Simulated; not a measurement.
Input for the program (plane-wave DFT, PAW):

```yaml
crystal:
  lattice:
    - [0.0, 4.0110474687, 4.0110474687]
    - [4.0110474687, 0.0, 4.0110474687]
    - [4.0110474687, 4.0110474687, 0.0]
  atoms:
    - { symbol: Na, position: [0.5, 0.5, 0.5] }
    - { symbol: Na, position: [0.75, 0.75, 0.75] }
    - { symbol: Ag, position: [0.125, 0.125, 0.125] }
    - { symbol: Ag, position: [0.625, 0.125, 0.125] }
    - { symbol: Ag, position: [0.125, 0.125, 0.625] }
    - { symbol: Ag, position: [0.125, 0.625, 0.125] }
basis:
  ecutwfc: 420
kpoints:
  mp_grid: { grid: [8, 8, 8] }
  band_path:
    path:
      - [[0.0, 0.0, 0.0], [0.5, 0.0, 0.5], [0.625, 0.25, 0.625]]
      - [[0.375, 0.375, 0.75], [0.0, 0.0, 0.0], [0.5, 0.5, 0.5], [0.5, 0.25, 0.75], [0.5, 0.0, 0.5]]
    npoints: 10
hamiltonian:
  xc: pbe
scf:
  occupations: { method: gaussian, width: 0.1 }
output:
  forces: true
  stress: true
  eigenvalues: true
  populations: true
  dos: { projected: true, de: 0.02 }
  bader: false
  write_density: true
  write_potential: true
  elf: true
  volumetric_format: npy
magnetization:
  noncollinear: true
  spin_orbit: true
```

Run as
```bash
dft run input.yaml --threads 1 --pin off --max-ram 2560MiB --backend cpu --events-out ev --progress --plain --runs-dir out
```

Level of theory: DFT PBE, spin-orbit coupling, plane waves, PAW.

From the run's log, abridged:

```
Pseudopotentials: kind: paw_fr
Pseudopotential: Na, paw_fr, valence charge 9, recommended cutoff 420 eV (normal)#standard-fr
Pseudopotential: Ag, paw_fr, valence charge 19, recommended cutoff 420 eV (normal)#standard-fr
Functional definition: PBE
non-collinear run that drives no moment, with spin-orbit: no starting moment large enough to seed its density (crystal.atoms[].spin), no starting occupations that ask for one, no magnetisation constraint and no magnetic field, so the semilocal B_xc is pinned to zero
Crystal: 6 atoms, lattice volume = 129.063 Å³
Basis set: ecut = 420 eV, 2565 PW (Γ), exchange–correlation on 80×80×80 points (8 copies of the dense FFT grid, shifted against one another)
Bands: 114, of which v1, the nominal top of the filled ones, is band 94 counted from 1 (93 counted from 0)
Symmetry: 48 space group operations + 48 with time reversal
Magnetic group: BNS 227.129 (UNI 1631), of the structure as read, at distance tolerance 5.1e-5 Å
k-points: 29 of 512
Projection manifold: j_resolved (fully-relativistic pseudo-atomic orbitals)
Initial density: superposition of atomic densities (chi_scale 0.1, normalization cell, long waves kept (reshape's long-wave potential 0.00 eV rms))
Initial wavefunctions: pseudopotential atomic-orbital guess
Functional: x = pbe(κ = 0.804, μ = 0.21951497), c = pbe(β = 0.06672455)
SCF iter   1: F=—  HF=-33349.091890 eV  |F-HF|=—  |Δ(HF+E_count)|=         —  Δρ=9.40e-2  dr2=1.55e1  dr2_m=0.00e0 (ungated) ethr=3.10e-3  |M|=0.00e0 ∫|m|=0.00e0 μB  |m|>n=0.0e0 m-floor=0.0e0 τ_xc=0.0e0  β_m=0.30  ⟨swp⟩=9.7  Hψ=8086  notcnv=0  defer=122
spin=Noncollinear: Kerker preconditioning applied to the charge; magnetization (m_x, m_y, m_z) channels mix plain (no charge-response kernel on spin).
SCF iter   2: F=—  HF=-33346.554514 eV  |F-HF|=—  |Δ(HF+E_count)|=    2.54e0  Δρ=4.68e-2  dr2=4.75e0  dr2_m=0.00e0 (ungated) ethr=3.10e-3  |M|=0.00e0 ∫|m|=0.00e0 μB  |m|>n=0.0e0 m-floor=0.0e0 τ_xc=0.0e0  β_m=0.44  ⟨swp⟩=2.0  Hψ=2649  notcnv=0  defer=400
SCF iter   3: F=—  HF=-33345.414802 eV  |F-HF|=—  |Δ(HF+E_count)|=    1.14e0  Δρ=1.67e-2  dr2=7.16e-1  dr2_m=0.00e0 (ungated) ethr=3.10e-3  |M|=0.00e0 ∫|m|=0.00e0 μB  |m|>n=0.0e0 m-floor=0.0e0 τ_xc=0.0e0  β_m=0.72  ⟨swp⟩=2.1  Hψ=2251  notcnv=0  defer=400
SCF iter   4: F=—  HF=-33345.141471 eV  |F-HF|=—  |Δ(HF+E_count)|=   2.73e-1  Δρ=6.01e-3  dr2=6.78e-2  dr2_m=0.00e0 (ungated) ethr=7.62e-4  |M|=0.00e0 ∫|m|=0.00e0 μB  |m|>n=0.0e0 m-floor=0.0e0 τ_xc=0.0e0  β_m=0.86  ⟨swp⟩=2.2  Hψ=2077  notcnv=0  defer=390
SCF iter   5: F=—  HF=-33345.120299 eV  |F-HF|=—  |Δ(HF+E_count)|=   2.12e-2  Δρ=2.32e-3  dr2=1.21e-2  dr2_m=0.00e0 (ungated) ethr=7.21e-5  |M|=0.00e0 ∫|m|=0.00e0 μB  |m|>n=0.0e0 m-floor=0.0e0 τ_xc=0.0e0  β_m=0.91  ⟨swp⟩=2.6  Hψ=2293  notcnv=0  defer=390
SCF iter   6: F=—  HF=-33345.116673 eV  |F-HF|=—  |Δ(HF+E_count)|=   3.63e-3  Δρ=1.14e-3  dr2=2.26e-3  dr2_m=0.00e0 (ungated) ethr=1.29e-5  |M|=0.00e0 ∫|m|=0.00e0 μB  |m|>n=0.0e0 m-floor=0.0e0 τ_xc=0.0e0  β_m=0.95  ⟨swp⟩=2.0  Hψ=2330  notcnv=0  defer=390
SCF iter   7: F=—  HF=-33345.116316 eV  |F-HF|=—  |Δ(HF+E_count)|=   3.58e-4  Δρ=1.92e-4  dr2=4.09e-5  dr2_m=0.00e0 (ungated) ethr=2.40e-6  |M|=0.00e0 ∫|m|=0.00e0 μB  |m|>n=0.0e0 m-floor=0.0e0 τ_xc=0.0e0  β_m=0.98  ⟨swp⟩=2.0  Hψ=2286  notcnv=0  defer=390
SCF iter   8: F=—  HF=-33345.116543 eV  |F-HF|=—  |Δ(HF+E_count)|=   2.27e-4  Δρ=7.31e-5  dr2=6.12e-6  dr2_m=0.00e0 (ungated) ethr=4.35e-8  |M|=0.00e0 ∫|m|=0.00e0 μB  |m|>n=0.0e0 m-floor=0.0e0 τ_xc=0.0e0  β_m=0.99  ⟨swp⟩=2.0  Hψ=2500  notcnv=0  defer=390
SCF iter   9: F=—  HF=-33345.116546 eV  |F-HF|=—  |Δ(HF+E_count)|=   3.13e-6  Δρ=1.33e-5  dr2=2.51e-7  dr2_m=0.00e0 (ungated) ethr=6.52e-9  |M|=0.00e0 ∫|m|=0.00e0 μB  |m|>n=0.0e0 m-floor=0.0e0 τ_xc=0.0e0  β_m=0.99  ⟨swp⟩=2.0  Hψ=2112  notcnv=0  defer=390
SCF iter  10: F=-33345.116546 eV  HF=-33345.116546 eV  |F-HF|=2.91e-11  |Δ(HF+E_count)|=   3.51e-7  Δρ=2.78e-6  dr2=1.82e-8  dr2_m=0.00e0 (ungated) ethr=1.06e-10  |M|=0.00e0 ∫|m|=0.00e0 μB  |m|>n=0.0e0 m-floor=0.0e0 τ_xc=0.0e0  ⟨swp⟩=14.6  Hψ=11327  notcnv=0
SCF 1 converged in 10 iterations: F = -33345.116546 eV  dr2 = 1.82e-8
SCF converged after 10 iterations
Magnetization: |M| = 0.0000 μB, M = (+0.0000, +0.0000, +0.0000) μB
Absolute magnetization: 0.0000 μB (∫|m|)
  site 0: m = (+0.0000, +0.0000, +0.0000) μB, |m| = 0.0000 μB  (R = 1.37 Å)
  site 1: m = (+0.0000, +0.0000, +0.0000) μB, |m| = 0.0000 μB  (R = 1.37 Å)
  site 2: m = (+0.0000, +0.0000, +0.0000) μB, |m| = 0.0000 μB  (R = 1.17 Å)
  site 3: m = (+0.0000, +0.0000, +0.0000) μB, |m| = 0.0000 μB  (R = 1.17 Å)
  site 4: m = (+0.0000, +0.0000, +0.0000) μB, |m| = 0.0000 μB  (R = 1.17 Å)
  site 5: m = (+0.0000, +0.0000, +0.0000) μB, |m| = 0.0000 μB  (R = 1.17 Å)
Free energy (F): -33345.116546 eV
Harris-Foulkes:  -33345.116546 eV  (|F-HF|=2.91e-11)
Internal energy: -33345.111742 eV  (E = F + TS)
E sigma→0 (E₀):  -33345.114144 eV
Entropy (-TS):   -0.004804 eV (-0.801 meV/atom)
Fermi energy:    10.194352 eV
--- Per-component energies (eV) ---
  E_band       = -1804.943125
  E_kinetic    = 2351.094225
  E_local      = -14551.716902  (includes V_loc(G=0)·N_el)
  E_nonlocal   = 541.889853
  E_hartree    = 6307.806173
  E_xc         = -817.231290
  E_vxc        = -1039.288191  (∫ρ·V_xc dr)
  E_paw        = -16139.365230  (= ΣΔE_a)
  E_vpaw       = -1722.549499  (= ΣTr[D̂ρ^β])
  E_aug_tail   = 0.001149  (compensation charges beyond the density's cutoff)
  E_ewald      = -11037.589720
  E_smearing   = -0.004804  (= −TS)
--- Forces (eV/Å), atoms counted from 1 ---
  atom   1  Na     0.00000000     0.00000000     0.00000000
  atom   2  Na     0.00000000     0.00000000     0.00000000
  atom   3  Ag     0.00000000     0.00000000     0.00000000
  atom   4  Ag     0.00000000     0.00000000     0.00000000
  atom   5  Ag     0.00000000     0.00000000     0.00000000
  atom   6  Ag     0.00000000     0.00000000     0.00000000
--- Stress (GPa, compression-positive) ---
       -0.090160       0.000000       0.000000
        0.000000      -0.090160       0.000000
        0.000000       0.000000      -0.090160
  P = ⅓ Tr σ = -0.0902 GPa (-0.902 kbar)
--- Band table (eV; the first three rows and the last of 29) ---
  k-point 0: bands = ["-81.7989", "-81.7989", "-81.7839", "-81.7839", "-81.7839", "-81.7839", "-81.7839", "-81.7839", "-48.8179", "-48.8179", "-48.8170", "-48.8170", "-48.8170", "-48.8170", "-48.7712", "-48.7712", "-43.7749", "-43.7749", "-43.7387", "-43.7387", "-43.7387", "-43.7387", "-43.7323", "-43.7323", "-43.6797", "-43.6797", "-43.6797", "-43.6797", "-43.6422", "-43.6422", "-43.6422", "-43.6422", "-42.1335", "-42.1335", "-42.1300", "-42.1300", "-14.1855", "-14.1855", "-14.1647", "-14.1647", "-14.0075", "-14.0075", "-14.0075", "-14.0075", "-13.9862", "-13.9862", "-13.9862", "-13.9862", "3.3187", "3.3187", "4.4794", "4.4794", "4.4794", "4.4794", "4.4823", "4.4823", "4.6564", "4.6564", "4 ...
  k-point 1: bands = ["-81.7985", "-81.7985", "-81.7843", "-81.7843", "-81.7839", "-81.7839", "-81.7839", "-81.7839", "-48.8177", "-48.8177", "-48.8170", "-48.8170", "-48.8159", "-48.8159", "-48.7725", "-48.7725", "-43.7724", "-43.7724", "-43.7383", "-43.7383", "-43.7363", "-43.7363", "-43.7311", "-43.7311", "-43.6814", "-43.6814", "-43.6797", "-43.6797", "-43.6463", "-43.6463", "-43.6429", "-43.6429", "-42.1334", "-42.1334", "-42.1301", "-42.1301", "-14.1850", "-14.1850", "-14.1655", "-14.1655", "-14.0078", "-14.0078", "-14.0066", "-14.0066", "-13.9870", "-13.9870", "-13.9859", "-13.9859", "3.4027", "3.4027", "4.4980", "4.4980", "4.5252", "4.5252", "4.5317", "4.5317", "4.7427", "4.7427", "4 ...
  k-point 2: bands = ["-81.7973", "-81.7973", "-81.7855", "-81.7855", "-81.7839", "-81.7839", "-81.7839", "-81.7839", "-48.8175", "-48.8175", "-48.8169", "-48.8169", "-48.8123", "-48.8123", "-48.7760", "-48.7760", "-43.7668", "-43.7668", "-43.7377", "-43.7377", "-43.7297", "-43.7297", "-43.7265", "-43.7265", "-43.6866", "-43.6866", "-43.6797", "-43.6797", "-43.6577", "-43.6577", "-43.6444", "-43.6444", "-42.1331", "-42.1331", "-42.1304", "-42.1304", "-14.1836", "-14.1836", "-14.1674", "-14.1674", "-14.0086", "-14.0086", "-14.0042", "-14.0042", "-13.9891", "-13.9891", "-13.9851", "-13.9851", "3.6179", "3.6179", "4.5584", "4.5584", "4.6302", "4.6302", "4.6481", "4.6481", "4.9346", "4.9346", "4 ...
  k-point 28: bands = ["-81.7914", "-81.7914", "-81.7914", "-81.7914", "-81.7839", "-81.7839", "-81.7839", "-81.7839", "-48.8172", "-48.8172", "-48.8170", "-48.8170", "-48.7941", "-48.7941", "-48.7941", "-48.7941", "-43.7494", "-43.7494", "-43.7285", "-43.7285", "-43.7164", "-43.7164", "-43.7159", "-43.7159", "-43.6900", "-43.6900", "-43.6885", "-43.6885", "-43.6803", "-43.6803", "-43.6615", "-43.6615", "-42.1317", "-42.1317", "-42.1317", "-42.1317", "-14.1765", "-14.1765", "-14.1757", "-14.1757", "-14.0092", "-14.0092", "-13.9970", "-13.9970", "-13.9957", "-13.9957", "-13.9844", "-13.9844", "4.6205", "4.6205", "4.7142", "4.7142", "4.8729", "4.8729", "4.9012", "4.9012", "5.1716", "5.1716", " ...
--- Löwdin populations: 6 sites ---
  site symbol q [e]
     0     Na      8.7565
     1     Na      8.7565
     2     Ag     19.0063
     3     Ag     19.0063
     4     Ag     19.0063
     5     Ag     19.0063
  spilling = 0.004912 (of n_electrons = 94.000000)
```

Self-consistency was reached.

Time and hardware: the PBE single point with spin-orbit coupling behind this (6 atoms in its input) took 99 s of wall time on one thread (processor not recorded). The program was a development build.
